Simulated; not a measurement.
RbCl under pressure

Level of theory: DFT LDA, scalar-relativistic, plane waves, PAW. Settings: 420 eV plane-wave cutoff, Γ-centred 6×6×6 mesh, fixed occupations. No spin polarisation. Phonons by linear response, acoustic sum rule imposed.

Relaxed structure:
```xyz
2
Lattice="3.7847 0.0000 0.0000 0.0000 3.7847 0.0000 0.0000 0.0000 3.7847" Properties=species:S:1:pos:R:3 pbc="T T T"
Rb    0.0000    0.0000    0.0000
Cl    1.8923    1.8923    1.8923
```

Problem. The cell is relaxed again at 1 and 4 and 12 and 20 and 30 and 40 GPa. How do volume, gap and optical modes at Γ (cm⁻¹, counted from the lowest optical one; a degenerate one stands once) change?

Solution.
```tsv
	0 GPa	1 GPa	4 GPa	12 GPa	20 GPa	30 GPa	40 GPa
V/V0	1.000	0.967	0.894	0.785	0.721	0.666	0.627
gap (eV)	5.10	5.29	5.63	5.26	4.92	4.54	4.19
ε∞, mean	2.90	2.96	3.10	3.37	3.59	3.82	4.04
mode 1	120	132	159	209	244	278	305
```

This CsCl-type form isn't the usual stable structure of the compound at low pressure.

Cost: 7 timed runs behind this (LDA phonon) took 8.2 to 14 s of wall time each (median 10 s), on one thread (processor not recorded). The program was a development build.
